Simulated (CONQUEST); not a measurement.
Crystal: GaP.

```
CELL_PARAMETERS angstrom
3.85409 0.00000 0.00000
0.00000 3.85409 0.00000
0.00000 0.00000 5.45050
ATOMIC_POSITIONS crystal
Ga 0.00000 0.00000 0.00000
Ga 0.50000 0.50000 0.50000
P 0.00000 0.50000 0.25000
P 0.50000 0.00000 0.75000
```

* Program: CONQUEST 1.3
* Task: single point
* Functional: PBE
* Potentials or basis: PseudoDojo NC PBE, SZ, grid cutoff 120 Ha
* k mesh: 7 × 7 × 5
* Occupations: fermi-dirac, width 0.05 eV
* Spin: no spin polarisation

On this cell: pressure 9.1 GPa; largest force zero by symmetry; band gap on the k mesh 2.12 eV.

The same run follows on a disturbed copy (atoms moved at random, drawn with an rms of 0.05 Å):

```xyz
4
Lattice="3.8541 0.0000 0.0000 0.0000 3.8541 0.0000 0.0000 0.0000 5.4505" Properties=species:S:1:pos:R:3 pbc="T T T"
Ga    0.0341    0.0276    5.4039
Ga    1.9612    1.9547    2.6786
P     0.0007    1.9280    1.3483
P     1.9278    0.0010    4.0736
```

Q: What changes?

A: The energy moves by +10.1 meV/atom; pressure 9.1 GPa; largest force 0.753 eV/Å; band gap on the k mesh 1.95 eV.

Forces in eV/Å, atoms in the order of the input:
```
Ga  -0.507 -0.332  0.448
Ga  -0.507 -0.332  0.448
P    0.496  0.322 -0.440
P    0.496  0.322 -0.440
```

Caveats: the atomic basis is small; the basis of atomic orbitals isn't converged, which shifts pressures, moduli and gaps; the box holds several primitive cells, so bands are folded and the points are those of the box's own zone (some runs); the run breaks the cell's symmetry a little (some runs); an odd mesh through Γ misses points on the zone boundary, where band edges often lie (some runs).

Timing: of two timed runs behind this (PBE single point), the shorter took 24 s of wall time and the longer 25 s, on one thread of Intel Xeon Platinum 8259CL (Skylake/Cascade Lake). Launch command: `Conquest`. The hosts were shared with other jobs, which can slow a run.
